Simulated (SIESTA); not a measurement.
LiTaO3 under changes of volume

One of the cells (10.569 Å³/atom); the others are scaled copies at fixed shape and fractional positions:

```
Ta O Li
1.0
     2.57700    1.48783    4.59433
    -2.57700    1.48783    4.59433
     0.00000   -2.97566    4.59433
Ta O Li
2 6 2
Direct
  0.49910 0.49910 0.49910
  0.99910 0.99910 0.99910
  0.13630 0.77357 0.38073
  0.77357 0.38073 0.13630
  0.38073 0.13630 0.77357
  0.88073 0.27357 0.63630
  0.63630 0.88073 0.27357
  0.27357 0.63630 0.88073
  0.21920 0.21920 0.21920
  0.71920 0.71920 0.71920
```

| Property | Result |
| --- | --- |
| Program | SIESTA 5.4.2 |
| Functional | PBEsol |
| Potentials or basis | PseudoDojo 0.4 standard (PBEsol files) |
| Basis | DZP (energy shift 0.003 Ry; two zetas on semicore shells) |
| Grid cutoff | 800 Ry |
| Energy shift | 0.003 Ry |
| k mesh | 4 × 4 × 4 |
| Occupations | fermi-dirac, width 0.05 eV |
| Spin | no spin polarisation |

```tsv
volume (Å³/atom)	energy over the lowest point (meV/atom)	pressure (GPa)	gap on the mesh (eV)	largest force (eV/Å)
9.935	45.35	19.9	3.85	1.089
10.146	23.27	13.7	3.77	0.797
10.358	8.82	8.3	3.68	0.526
10.569	1.29	3.3	3.60	0.281
10.781	0.00	-1.2	3.52	0.076
10.992	?	?	?	?
11.203	13.70	-8.9	3.37	0.374
```

**Question.** What does the run at 10.992 Å³/atom give?

**Answer.** Energy over the lowest point 4.32 meV/atom; pressure -5.2 GPa; gap on the mesh 3.44 eV; largest force 0.186 eV/Å.

Worked out: A Birch-Murnaghan fit of order 3 (a polynomial in V^(-2/3)) to the other rows has its minimum at 10.72 Å³/atom with B0 = V·E''(V) = 222 GPa and B' = 4.2 at fixed shape and positions, which overstates the stiffness. It gives 4.32 meV/atom at 10.992 Å³/atom, against the run's 4.32, and -dE/dV = -5.3 GPa, against -5.2. A straight line through the other rows of the gap, of slope -4.02 eV per unit of ln V (its deformation potential), gives 3.44 eV, against the run's 3.44.

Energies are extrapolated to zero smearing.

Caveats: short orbitals over semicore shells can move pressures by several GPa; spin-orbit coupling is left out, which moves the levels of the heavy elements; the basis of atomic orbitals isn't converged, which shifts pressures, moduli and gaps; forces of over 1 eV/Å show positions far from the minimum, so gaps and moduli don't describe the material at rest (some runs).

A mesh can miss the band edges.

Time and hardware: 7 timed runs behind this (PBEsol single point; inputs of 10 atoms) needed 2.8 to 3.2 min of wall time each (median 3 min), on one thread of Arm Neoverse V1. Launch command of the longest: `siesta LiTaO3.fdf > LiTaO3.out 2>&1`. The hosts were shared with other jobs, which can slow a run.
